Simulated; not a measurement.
**Trial inputs on Hg$_{3}$Pt**

The reference input for the program (plane-wave DFT with PAW):

```yaml
crystal:
  lattice:
    - [-2.102183, 2.102183, 4.632532]
    - [2.102183, -2.102183, 4.632532]
    - [2.102183, 2.102183, -4.632532]
  atoms:
    - { symbol: Hg, position: [0.75, 0.25, 0.5] }
    - { symbol: Hg, position: [0.25, 0.75, 0.5] }
    - { symbol: Hg, position: [0.5, 0.5, 0.0] }
    - { symbol: Pt, position: [0.0, 0.0, 0.0] }
basis:
  ecutwfc: 420
kpoints:
  mp_grid: { grid: [6, 6, 6] }
hamiltonian:
  xc: pbe
scf:
  occupations: { method: gaussian, width: 0.1 }
output:
  forces: true
  stress: true
  eigenvalues: true
```

Command:

```bash
dft run input.yaml --threads 1 --pin off --max-ram 1331MiB --backend cpu --events-out ev --progress --plain --runs-dir out
```

The run converges in 7 SCF iterations on 30 irreducible k-points: pressure -0.71 GPa, no gap.

These settings were drawn at random to show what each does; none of the numbers is a converged property of the crystal. Each trial's input is given as a difference from the reference's; energies are extrapolated to zero smearing where there is one, and pressure is positive in compression. Charged cells sit in a uniform background, and their pressures hang on that convention.

Problem. Trial 1:

```diff
 basis:
-  ecutwfc: 420
+  ecutwfc: 570
 kpoints:
-  mp_grid: { grid: [6, 6, 6] }
+  mp_grid: { grid: [2, 2, 2], shift: [0.5, 0.5, 0] }
 hamiltonian:
-  xc: pbe
+  xc: r2scan
 scf:
-  occupations: { method: gaussian, width: 0.1 }
+  occupations: { method: fermi_dirac, width: "100 K" }
 output:
-  forces: true
-  stress: true
+  forces: false
+  stress: false
```

What does the program give?

Solution. The run converges in 8 SCF iterations on 3 irreducible k-points: no gap. It warns that the mesh lowers the symmetry.

Problem. Trial 2:

```diff
 kpoints:
-  mp_grid: { grid: [6, 6, 6] }
+  mp_grid: { kspacing: 0.66 }
 hamiltonian:
-  xc: pbe
+  xc: pw92
 scf:
+  eigensolver: { real_solve: false }
+  max_iter: 50
```

How does this run end?

Solution. The run converges in 6 SCF iterations on 13 irreducible k-points: pressure -10.22 GPa, no gap.

Problem. Trial 3 (origin moved):

```diff
 crystal:
   atoms:
-    - { symbol: Hg, position: [0.75, 0.25, 0.5] }
-    - { symbol: Hg, position: [0.25, 0.75, 0.5] }
-    - { symbol: Hg, position: [0.5, 0.5, 0.0] }
-    - { symbol: Pt, position: [0.0, 0.0, 0.0] }
+    - { symbol: Hg, position: [0.789, 1.016, 0.682] }
+    - { symbol: Hg, position: [0.289, 1.516, 0.682] }
+    - { symbol: Hg, position: [0.539, 1.266, 0.182] }
+    - { symbol: Pt, position: [0.039, 0.766, 0.182] }
 basis:
-  ecutwfc: 420
+  ecutwfc: "12 Ha"
 kpoints:
-  mp_grid: { grid: [6, 6, 6] }
+  mp_grid: { grid: [2, 2, 2] }
 hamiltonian:
+  hubbard: { sites: [{ species: Hg, l: d, u_eff: 5.8 }] }
 scf:
-  occupations: { method: gaussian, width: 0.1 }
+  occupations: { method: methfessel_paxton, width: 0.0017 }
+accuracy: medium
```

What happens?

Solution. The run converges in 8 SCF iterations on 4 irreducible k-points: pressure -2.26 GPa, no gap. It warns that the cutoff lies under the recommended one, 420 eV for these potentials; that the count of filled bands differs between k-points. Under a U the state reached may not be the lowest.

Problem. Trial 4:

```diff
 basis:
-  ecutwfc: 420
+  ecutwfc: 290
 hamiltonian:
-  xc: pbe
+  xc: revpbe
 scf:
+  n_extra_bands: 3
+accuracy: medium
```

How does this run end?

Solution. The run converges in 7 SCF iterations on 30 irreducible k-points: pressure 1.09 GPa, no gap. It warns that the cutoff lies under the recommended one, 420 eV for these potentials.

Problem. Trial 5:

```diff
 kpoints:
-  mp_grid: { grid: [6, 6, 6] }
+  mp_grid: { kspacing: 0.37 }
 scf:
-  occupations: { method: gaussian, width: 0.1 }
+  occupations: { method: tetrahedron_uncorrected }
```

What happens?

Solution. The run converges in 7 SCF iterations on 30 irreducible k-points: energy 31.2 meV per atom above the reference, pressure -0.72 GPa, no gap. It warns that the printed bands weren't solved further after the SCF.

Problem. Trial 6:

```diff
+total_charge: 0.5
```

How does this run end?

Solution. The run converges in 8 SCF iterations on 30 irreducible k-points: pressure -2.81 GPa (with the neutralising background of the charged cell), no gap.

Problem. Trial 7:

```diff
 crystal:
   atoms:
-    - { symbol: Hg, position: [0.25, 0.75, 0.5] }
+    - { symbol: Hg, position: [0.25, 0.7618923995, 0.5118923995] }
+  symmetry: { tolerance: 0.01 }
+total_charge: -0.1
 basis:
-  ecutwfc: 420
+  ecutwfc: "0.4 keV"
 kpoints:
-  mp_grid: { grid: [6, 6, 6] }
+  mp_grid: { grid: [4, 4, 4] }
 hamiltonian:
-  xc: pbe
+  xc: rpbe
 scf:
+  lower_state_search: "off"
+  max_iter: 79
+accuracy: low
```

What happens?

Solution. The program refuses the input:

```text
Error: YAML parse error: error: line 14 column 12: unknown unit factor `keV`
```

Problem. Trial 8:

```diff
 basis:
-  ecutwfc: 420
+  ecutwfc: "33 Ry"
 kpoints:
-  mp_grid: { grid: [6, 6, 6] }
+  mp_grid: { grid: [1, 1, 1] }
 hamiltonian:
-  xc: pbe
+  xc: revpbe
 scf:
-  occupations: { method: gaussian, width: 0.1 }
+  occupations: { method: methfessel_paxton }
+  mixing: { ndim: 20, preconditioner: none }
+  eigensolver: { mixed_precision: false }
+  max_iter: 80
```

What does the program give?

Solution. The run converges in 12 SCF iterations on 1 irreducible k-point: pressure 21.05 GPa.

Cost: 8 of the runs behind this (inputs of 4 atoms) needed 3 to 12 s of wall time each (median 8.2 s), on one thread (processor not recorded). For example: revPBE single point (2 runs), 3 to 7 s each; PBE+U single point, 6 s; r2SCAN single point, 9.3 s; PBE single point (3 runs), 11 to 12 s each. The times give a sense of scale, and aren't a controlled comparison. The program was a development build.
